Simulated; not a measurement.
## SbBr₃: field gradients at two levels of theory

Cell: a computed structure from the Materials Project (it need not be an observed phase), taken as it stands.

Space group Pnma (No. 62); a = 8.4863, b = 9.9437, c = 6.8743 Å.

```
site  Wyckoff  site symmetry       x       y       z
  Sb       4c            .m.  0.4938  0.2500  0.4791
 Br5       8d              1  0.3201  0.9340  0.6395
 Br6       4c            .m.  0.0769  0.2500  0.6671
```

One atom of each set is listed.

First run. Level of theory: DFT, PBE, plane waves and PAW, scalar-relativistic, 420 eV cutoff, Γ-centred 4×3×4 k-points, Fermi–Dirac smearing 0.02 eV.

```json
{"site": "Sb", "V_zz (10²¹ V/m²)": "-19.87", "η": "0.18"}
{"site": "Br5", "V_zz (10²¹ V/m²)": "44.5", "η": "0.16"}
{"site": "Br6", "V_zz (10²¹ V/m²)": "46.8", "η": "0.04"}
```

Second run. The same atoms and settings, except that the functional is r2SCAN and the cutoff is 500 eV.

**Question.** Given the first result, estimate the second.

**Answer.** 

```csv
site,V_zz,η,change of V_zz
Sb,-21.7,0.17,-1.82
Br5,44.9,0.14,+0.36
Br6,47.2,0.04,+0.40
```

The largest change of V_zz is on Sb, from -19.87 to -21.7. In per cent, |V_zz| changes by +9 on Sb, +1 on Br (all sites that start above 0.5).

Without spin–orbit coupling (the program notes it for Sb) the gradients can shift by some per cent, and by up to a factor of two, as the program warns. With these PAW files V_zz is typically within 2 to 3 % of all-electron values, but misses above 10 % occur on Sb.
For the first run: The largest force is 0.3 eV/Å, so the atoms aren't at the calculated equilibrium and relaxing them would move these values.

Timing: of two timed runs behind this (inputs of 16 atoms), the shorter needed 1.7 min of wall time and the longer 3 min, on one thread of Arm Neoverse V1. Launch command: `dft run input.yaml --threads 1 --pin off --max-ram 2560MiB --backend cpu --events-out ev --progress --plain --runs-dir out`. The hosts were shared, so the times are rough. The program was a development build.
